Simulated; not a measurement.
## TiGe$_{2}$ (Fddd)

Method: DFT r2SCAN, scalar-relativistic, plane waves, PAW.

Settings: cutoff 500 eV, Γ-centred mesh 10×10×10 on the computed 6-atom cell, Gaussian smearing of 0.10 eV; no spin polarisation.

The structure is relaxed at this level of theory with its symmetry kept. Whether it is the stable form of this composition wasn't checked.

```
Ti Ge
1.0
     0.00000    4.37653    4.30906
     2.51618    0.00000    4.30906
     2.51618    4.37653    0.00000
Ti Ge
2 4
Direct
  0.00000 0.00000 0.00000
  0.25000 0.25000 0.25000
  0.66790 0.66790 0.33210
  0.33210 0.33210 0.66790
  0.58210 0.58210 0.91790
  0.91790 0.91790 0.58210
```

Formation energy from the elements' standard states (uncorrected)?

-0.400 eV/atom.

Density of states at the Fermi level?

1.95 states/eV per cell.

Löwdin character within 0.5 eV of the Fermi level?

Ti 3d 68 %, Ge 4p 26 %.

Bader charges (e)?

Ti (2 in the cell) 1.27, Ge (4 in the cell) -0.63.

Cost: 1 run of about 4 core-minutes, on Intel Xeon 6975P-C (Granite Rapids) (shared hosts).